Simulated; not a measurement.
# CoPtO2: the cost of one run

Computed with an electronic-structure code (DFT PBEsol, scalar-relativistic, plane waves, PAW, unless a step's input says otherwise).

3 further runs of the same task are left out: 1 that didn't finish, 2 set aside as unsound or not needed. Runs told in other sessions of the task aren't counted.

### Step 1. The system as given

The structure is trigonal, space group R-3m (No. 166). Conventional cell: a = 2.810 Å, b = 2.810 Å, c = 17.697 Å, α = 90.00°, β = 90.00°, γ = 120.00°. Co (site symmetry -3m) is surrounded by 6 O at 1.89 Å. Around Pt (site symmetry -3m) lie 2 O at 1.99 Å. Around O (site symmetry 3m) lie 3 Co at 1.89 Å and 1 Pt at 1.99 Å.

As a file:

```xyz
4
Lattice="1.4051 0.8112 5.8989 -1.4051 0.8112 5.8989 0.0000 -1.6225 5.8989" Properties=species:S:1:pos:R:3 pbc="T T T"
Co    0.0000    0.0000    8.8483
Pt    0.0000    0.0000    0.0000
O     0.0000    0.0000   15.7104
O     0.0000    0.0000    1.9862
```

It goes back to an entry of the Materials Project.

This cell was relaxed beforehand with the same method: volume 10.09 Å³/atom, gap on the mesh none (metal).

### Step 2. Zero of energy

The reference gives a free energy of -18597.0200 eV, pressure 0.02 GPa, largest force 0.001 eV/Å and gap on the mesh none (metal). It was computed beforehand with the settings of the runs below.

### Step 3. The scan: random displacements

All atoms are moved at random with no net shift, in some cells together with a random strain.

### Step 4. rms move = 0.047 Å

Contents of input.yaml:

```yaml
crystal:
  lattice:
    - [1.4050915613, 0.8112299911, 5.898873169]
    - [-1.4050915613, 0.8112299911, 5.898873169]
    - [0.0, -1.6224599823, 5.898873169]
  atoms:
    - { symbol: Co, position: [0.5117557443, 0.4841071069, 0.5097567647] }
    - { symbol: Pt, position: [0.000451765, -0.0012445779, -0.0033863427] }
    - { symbol: O, position: [0.8714535795, 0.9151985693, 0.8754006766] }
    - { symbol: O, position: [0.1163389112, 0.1019389017, 0.1182289014] }
basis:
  ecutwfc: 420
kpoints:
  mp_grid: { grid: [18, 18, 18] }
hamiltonian:
  xc: pbesol
scf:
  occupations: { method: gaussian, width: 0.15 }
output:
  forces: true
  stress: true
  eigenvalues: true
```

Run with:

```
dft run input.yaml --threads 2 --pin off --max-ram 5120MiB --backend cpu --events-out ev --progress --plain --runs-dir out
```

Q: Estimate wall time and peak memory on 2 threads of Intel Xeon 6975P-C (Granite Rapids), shared host.

About 70 s, with a peak of 2.6 GiB.
